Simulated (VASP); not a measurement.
# AlPt3 (Pm-3m) in VASP: further runs, part 2 of 2

VASP 6.6.1.

**3. Density of states, r2SCAN+U**

INCAR

```
PREC = Accurate
ENCUT = 520
EDIFF = 1E-7
ISMEAR = -5
SIGMA = 0.05
LREAL = F
LASPH = T
NELM = 80
ALGO = Normal
ISIF = 2
LWAVE = F
LCHARG = F
LMAXMIX = 4
LDAU = T
LDAUTYPE = 2
LDAUL = 2 -1
LDAUU = 6 0
LDAUJ = 0 0
LDAUPRINT = 1
METAGGA = R2SCAN
LMIXTAU = T
LORBIT = 11
NEDOS = 2001
```

KPOINTS

```
Automatic mesh
0
Gamma
  5 5 5
```

POSCAR

```
AlPt3
1.0
    3.8899317400      0.0000000000      0.0000000000
    0.0000000000      3.8899317400      0.0000000000
    0.0000000000      0.0000000000      3.8899317400
Pt Al
3 1
Direct
    0.5000000000      0.0000000000      0.5000000000
    0.5000000000      0.5000000000      0.0000000000
    0.0000000000      0.5000000000      0.5000000000
    0.0000000000      0.0000000000      0.0000000000
```

Potentials or basis: VASP PAW PBE potentials, release 64 (Pt, Al).

Run with:

```sh
> cat potpaw_PBE.64/Pt/POTCAR potpaw_PBE.64/Al/POTCAR > POTCAR
> mpirun -np 1 vasp_std > vasp.out
```

OUTCAR:

```text
PREC = Accurate
   ENCUT = 520
   EDIFF = 1E-7
   ISMEAR = -5
   LREAL = F
   LASPH = T
   NELM = 80
   ISIF = 2
   METAGGA = R2SCAN
   LORBIT = 11

 ion  position               nearest neighbor table
   1  0.500  0.000  0.500-   2 2.75   3 2.75   4 2.75   2 2.75   4 2.75   2 2.75   3 2.75   2 2.75
                             3 2.75   4 2.75   4 2.75   3 2.75
   2  0.500  0.500  0.000-   1 2.75   3 2.75   4 2.75   1 2.75   3 2.75   1 2.75   4 2.75   1 2.75
                             3 2.75   4 2.75   3 2.75   4 2.75
   3  0.000  0.500  0.500-   1 2.75   2 2.75   4 2.75   2 2.75   4 2.75   1 2.75   4 2.75   4 2.75
                             1 2.75   2 2.75   2 2.75   1 2.75
   4  0.000  0.000  0.000-   1 2.75   2 2.75   3 2.75   1 2.75   3 2.75   2 2.75   3 2.75   3 2.75
[... 529 lines left out ...]
 -----------------------------------------------------------------------------
  energy-cutoff  :      520.00
  volume of cell :       58.86
      direct lattice vectors                 reciprocal lattice vectors
     3.889931740  0.000000000  0.000000000     0.257073920  0.000000000  0.000000000
     0.000000000  3.889931740  0.000000000     0.000000000  0.257073920  0.000000000
     0.000000000  0.000000000  3.889931740     0.000000000  0.000000000  0.257073920

 POSITION                                       TOTAL-FORCE (eV/Angst)
 -----------------------------------------------------------------------------------
      1.94497      0.00000      1.94497         0.000000      0.000000      0.000000
      1.94497      1.94497      0.00000         0.000000      0.000000      0.000000
      0.00000      1.94497      1.94497         0.000000      0.000000      0.000000
      0.00000      0.00000      0.00000         0.000000      0.000000      0.000000
 -----------------------------------------------------------------------------------
    total drift:                                0.000000      0.000000     -0.000000

  FREE ENERGIE OF THE ION-ELECTRON SYSTEM (eV)
  ---------------------------------------------------
  free  energy   TOTEN  =      -152.4521968124 eV

  energy  without entropy=     -152.4521968124  energy(sigma->0) =     -152.45219681

 total charge

# of ion       s       p       d       tot
------------------------------------------
    1        0.604   0.508   8.719   9.831
    2        0.604   0.508   8.719   9.831
    3        0.604   0.508   8.719   9.831
    4        0.366   0.288   0.000   0.655
--------------------------------------------------
tot          2.179   1.812  26.156  30.147
```

OSZICAR:

```text
N       E                     dE             d eps       ncg     rms          rms(c)
DAV:   1     0.616177937145E+02    0.61618E+02   -0.16611E+04   400   0.156E+03
DAV:   2    -0.154408624735E+03   -0.21603E+03   -0.20372E+03   456   0.313E+02
DAV:   3    -0.161809959629E+03   -0.74013E+01   -0.71678E+01   464   0.569E+01
[... 16 lines left out ...]
DAV:  20    -0.152452196541E+03    0.66764E-06   -0.11285E-07   224   0.338E-03    0.136E-03
DAV:  21    -0.152452195961E+03    0.58050E-06   -0.54787E-08   224   0.228E-03    0.770E-04
DAV:  22    -0.152452196427E+03   -0.46653E-06   -0.12982E-08   224   0.106E-03    0.565E-04
DAV:  23    -0.152452196869E+03   -0.44196E-06   -0.59575E-09   224   0.671E-04    0.147E-04
DAV:  24    -0.152452196812E+03    0.56741E-07   -0.10691E-09   224   0.310E-04
   1 F= -.15245220E+03 E0= -.15245220E+03  d E =0.000000E+00
```

Run time: 1.7 min. Hardware: 1 thread of AMD EPYC 7R13 (Zen 3), shared host; peak memory 0.14 GiB.

What came out:

```yaml
Free_energy: -152.4522 eV
Pressure: -12.9 GPa
Band_gap_on_the_k_mesh: none (metal or under the smearing width)
Valence_electrons_inside_the_program's_atomic_spheres: Pt 9.83; Al 0.66
```

States per cell in windows of 1 eV (zero at the Fermi level; states under -8 eV left out):
```
from (eV)  total  Pt1_d  Pt3_d  Pt2_d  Pt1_p  Pt2_p  Pt3_p
     -8.0   1.54   0.21   0.21   0.21   0.03   0.03   0.03
     -7.0   4.25   1.00   1.00   1.00   0.04   0.04   0.04
     -6.0   5.29   1.47   1.47   1.47   0.06   0.06   0.06
     -5.0   4.64   1.31   1.31   1.31   0.07   0.07   0.07
     -4.0   4.94   1.44   1.44   1.44   0.07   0.07   0.07
     -3.0   5.32   1.56   1.56   1.56   0.07   0.07   0.07
     -2.0   3.19   0.87   0.87   0.87   0.08   0.08   0.08
     -1.0   3.01   0.76   0.76   0.76   0.09   0.09   0.09
      0.0   1.14   0.24   0.24   0.24   0.05   0.05   0.05
      1.0   0.52   0.09   0.09   0.09   0.03   0.03   0.03
      2.0   1.53   0.22   0.22   0.22   0.09   0.09   0.09
      3.0   1.28   0.15   0.15   0.15   0.08   0.08   0.08
      4.0   0.68   0.07   0.07   0.07   0.04   0.04   0.04
      5.0   0.90   0.07   0.07   0.07   0.05   0.05   0.05
      6.0   0.82   0.05   0.05   0.05   0.05   0.05   0.05
      7.0   0.24   0.01   0.01   0.01   0.01   0.01   0.01
```

Eigenvalues of the final occupation matrices:
```tsv
site	spin	trace	eigenvalues
site 1 d	1	4.39	0.84 0.84 0.89 0.90 0.93
site 1 d	2	4.39	0.84 0.84 0.89 0.90 0.93
site 2 d	1	4.39	0.84 0.84 0.89 0.90 0.93
site 2 d	2	4.39	0.84 0.84 0.89 0.90 0.93
site 3 d	1	4.39	0.84 0.84 0.89 0.90 0.93
site 3 d	2	4.39	0.84 0.84 0.89 0.90 0.93
```

Caveat: the PAW data sets were made with another functional, which shifts forces and pressure a little; U without spin polarisation on a metal has little footing; the U is typed as a test and isn't derived for this compound; tetrahedron occupations give inexact forces and stress in metals. The run has no spin-orbit coupling, so splittings on Pt are missing.

**4. Density of states, r2SCAN+U**

Edit INCAR of step 3 so:

```diff
@@ -16,3 +16,3 @@
 LDAUL = 2 -1
-LDAUU = 6 0
+LDAUU = 8 0
 LDAUJ = 0 0
```

KPOINTS is that of step 3.

POSCAR is that of step 3.

Run with:

```sh
> cat potpaw_PBE.64/Pt/POTCAR potpaw_PBE.64/Al/POTCAR > POTCAR
> mpirun -np 1 vasp_std > vasp.out
```

Wall time 86 s (1 thread of AMD EPYC 7R13 (Zen 3), shared host); peak memory 0.15 GiB.

Results (log left out):

```
Free energy                                           : -149.6406 eV
Pressure                                              : -18.5 GPa
Band gap on the k mesh                                : none (metal or under the smearing width)
Valence electrons inside the program's atomic spheres : Pt 10.06; Al 0.64
```

Levels at points of the mesh, in eV from the Fermi level:
```
           k point  band 12  band 13  band 14  band 15  band 16  band 17  band 18  band 19  band 20
(0.00, 0.00, 0.00)    -1.94    -0.70     0.34     0.34     0.34     1.86     1.86     1.86     7.43
```

States per cell in windows of 1 eV (zero at the Fermi level; states under -8 eV left out):
| from (eV) | total | Pt1_d | Pt3_d | Pt2_d | Pt1_p | Pt2_p | Pt3_p |
| --- | --- | --- | --- | --- | --- | --- | --- |
| -8.0 | 1.62 | 0.26 | 0.26 | 0.26 | 0.02 | 0.02 | 0.02 |
| -7.0 | 5.23 | 1.36 | 1.36 | 1.36 | 0.04 | 0.04 | 0.04 |
| -6.0 | 5.63 | 1.61 | 1.61 | 1.61 | 0.06 | 0.06 | 0.06 |
| -5.0 | 4.24 | 1.23 | 1.23 | 1.23 | 0.06 | 0.06 | 0.06 |
| -4.0 | 5.19 | 1.57 | 1.57 | 1.57 | 0.05 | 0.05 | 0.05 |
| -3.0 | 5.34 | 1.60 | 1.60 | 1.60 | 0.07 | 0.07 | 0.07 |
| -2.0 | 2.60 | 0.69 | 0.69 | 0.69 | 0.07 | 0.07 | 0.07 |
| -1.0 | 2.89 | 0.72 | 0.72 | 0.72 | 0.08 | 0.08 | 0.08 |
| 0.0 | 0.90 | 0.17 | 0.17 | 0.17 | 0.04 | 0.04 | 0.04 |
| 1.0 | 0.54 | 0.08 | 0.08 | 0.08 | 0.04 | 0.04 | 0.04 |
| 2.0 | 1.18 | 0.15 | 0.15 | 0.15 | 0.08 | 0.08 | 0.08 |
| 3.0 | 1.45 | 0.16 | 0.16 | 0.16 | 0.09 | 0.09 | 0.09 |
| 4.0 | 0.76 | 0.07 | 0.07 | 0.07 | 0.05 | 0.05 | 0.05 |
| 5.0 | 0.78 | 0.07 | 0.07 | 0.07 | 0.04 | 0.04 | 0.04 |
| 6.0 | 0.90 | 0.06 | 0.06 | 0.06 | 0.05 | 0.05 | 0.05 |
| 7.0 | 0.46 | 0.03 | 0.03 | 0.03 | 0.02 | 0.02 | 0.02 |

Eigenvalues of the final occupation matrices:
```
    site  spin  trace               eigenvalues
site 1 d     1   4.57  0.89 0.89 0.92 0.93 0.95
site 1 d     2   4.57  0.89 0.89 0.92 0.93 0.95
site 2 d     1   4.57  0.89 0.89 0.92 0.93 0.95
site 2 d     2   4.57  0.89 0.89 0.92 0.93 0.95
site 3 d     1   4.57  0.89 0.89 0.92 0.93 0.95
site 3 d     2   4.57  0.89 0.89 0.92 0.93 0.95
```

Caveat: the PAW data sets were made with another functional, which shifts forces and pressure a little; U without spin polarisation on a metal has little footing; the U is typed as a test and isn't derived for this compound; tetrahedron occupations give inexact forces and stress in metals.

**5. Summary**

| U | gap on the mesh (eV) | pressure (GPa) |
| --- | --- | --- |
| Pt d U = 5 eV | none | -10.2 |
| Pt d U = 6 eV | none | -12.9 |
| Pt d U = 8 eV | none | -18.5 |

Alike in all rows: task density of states; level r2SCAN+U; potentials or basis VASP PAW PBE potentials, release 64 (Pt, Al); no spin polarisation; cell as given; k mesh 5 × 5 × 5; cutoff (eV) 520; smearing tetrahedron.

Every run on the cell as given and a fine mesh finds a metal.

Caveats: the PAW data sets were made with another functional, which shifts forces and pressure a little; U without spin polarisation on a metal has little footing; the U is typed as a test and isn't derived for this compound; tetrahedron occupations give inexact forces and stress in metals.

Absolute energies hang on the potentials; compare differences alone.
